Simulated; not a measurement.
## Stress against strain in SnPt

```xyz
4
Lattice="4.1014 0.0000 0.0000 -2.0507 3.5519 0.0000 0.0000 0.0000 5.4405" Properties=species:S:1:pos:R:3 pbc="T T T"
Sn    0.0000    2.3679    1.3601
Sn    2.0507    1.1840    4.0804
Pt    0.0000    0.0000    0.0000
Pt    0.0000    0.0000    2.7203
```

Atoms are numbered in the order listed.

The cell is COD entry 1537667, as deposited and not checked against the literature; nothing was relaxed.

Spin–orbit coupling is left out, though it moves levels of the heavy atoms by tenths of an eV or more.

The calculation used DFT, PBEsol, all-electron LAPW, scalar-relativistic.

Settings: a Γ-centred 9×9×6 k mesh, Fermi–Dirac smearing of 0.08 eV, basis error target 0.5 meV/atom, no spin polarisation.

The strain is applied along the Cartesian axes of the cell as listed (γ is the engineering shear, twice εxy = εyz = εzx). Fractional coordinates are held (clamped ions).

σ is the change of stress from the unstrained cell, whose pressure is 1.62 GPa (positive in compression); in σ tension is positive, so slopes are stress–strain coefficients at that pressure. In a metal the k mesh adds noise.

Only quantities that a quadratic follows smoothly over the whole series are listed; rougher ones are left out.

```csv
γ,σxy (GPa),σyz (GPa)
-0.0200,-1.41,-1.49
0.0000,0.00,0.00
0.0100,0.65,0.69
0.0200,1.28,1.36
```

Question: Fit the series and read off the stiffness at zero strain.

Answer: Least-squares fits y = p0 + p1 x + p2 x² to the rows give σxy (GPa): p1 = 67.2, p2 = -160; σyz (GPa): p1 = 71.2, p2 = -160.

Question: One run, at γ = -0.0100, is withheld. Predict its row.

Answer: The fits give -0.69, -0.73; the run gave -0.68, -0.72.

Cost: 5 timed runs behind this (inputs of 4 atoms) took 91 s to 3.7 min of wall time each (median 3.4 min), on one thread of Intel Xeon 6975P-C (Granite Rapids). Launch command: `dft run input.yaml --threads 1 --pin off --max-ram 4096MiB --backend cpu --events-out ev --progress --plain --runs-dir out`. The hosts were shared, so the times are rough. The program was a development build.
